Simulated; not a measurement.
VO₂, one structure, two calculations

Cell: a Materials Project structure (computed, not necessarily an observed phase), taken as it stands.

Space group P2_1/c (No. 14); a = 5.4365, b = 4.5050, c = 5.4338 Å, β = 112.01°.

| site | Wyckoff | site symmetry | x | y | z |
| --- | --- | --- | --- | --- | --- |
| V | 4e | 1 | 0.2492 | 0.4958 | 0.7452 |
| O5 | 4e | 1 | 0.1002 | 0.7017 | 0.4009 |
| O9 | 4e | 1 | 0.4008 | 0.2014 | 0.6010 |

One atom of each set is listed.

First run. All values are calculated (DFT, PBE, plane waves and PAW, scalar-relativistic, collinear spin, 420 eV cutoff, Γ-centred 7×7×7 k-points, Fermi–Dirac smearing 0.05 eV), not measured. Start moments as typed (μB): 1 on each V, none on the rest.

| site | V_zz (10²¹ V/m²) | η | m (μB) |
| --- | --- | --- | --- |
| V | -3.19 | 0.34 | 0.85 |
| O5 | -3.22 | 0.29 | -0.06 |
| O9 | -3.03 | 0.34 | -0.06 |

Second run. The same atoms and settings, except that the functional is r2SCAN and the cutoff is 500 eV.

(1) Given the first result, estimate the second.

Answers

(1) 

| site | V_zz | η | change of V_zz | m (μB) |
| --- | --- | --- | --- | --- |
| V | 4.37 | 0.26 | +7.56 | 0.87 |
| O5 | -2.50 | 0.38 | +0.72 | -0.06 |
| O9 | -2.48 | 0.29 | +0.55 | -0.06 |

The largest change of V_zz is on V, from -3.19 to 4.37. In per cent, |V_zz| changes by -22 to -18 on O (all sites that start above 2, bar those whose gradient vanishes or changes sign or whose main axis turns by over 40°). On V V_xx and V_yy change places (or their axes turn by over 50°), so the two values of η hide a larger change. V_zz changes sign on V (same axis).

With no gap above 0.1 eV, as in a metal, the gradients converge slowly in k; expect changes of a tenth or more on a denser mesh. Semilocal functionals can leave a metal where correlation in the d or f shell opens a gap in the real compound, and that would change the values at and beside V. All moments are parallel here, as the start or the cell imposes; many such compounds order antiparallel, where fields and spin densities carried over to other atoms largely cancel. The magnetic order is the one that the run reached from its start moments, not necessarily the measured one.
For the first run: At this cell the PBE pressure is -8 GPa (principal stresses up to 20 GPa in size), so with PBE the cell would shrink if it were relaxed. The entry's cell may itself be off. The largest force is 0.3 eV/Å, so the atoms aren't at the calculated equilibrium and relaxing them would move these values.
For the second run: At this cell the r2SCAN pressure is -12 GPa, so with r2SCAN the cell would shrink if it were relaxed. The entry's cell may itself be off. The program didn't check the stability of this electronic state in full, so a lower one may lie near.

Of two timed runs behind this (inputs of 12 atoms), the shorter took 3.2 min of wall time and the longer 8.7 min, on one thread of Arm Neoverse V2. Launch command: `dft run input.yaml --threads 1 --pin off --max-ram 3072MiB --backend cpu --events-out ev --progress --plain --runs-dir out`. The hosts were shared with other jobs. The program was a development build.
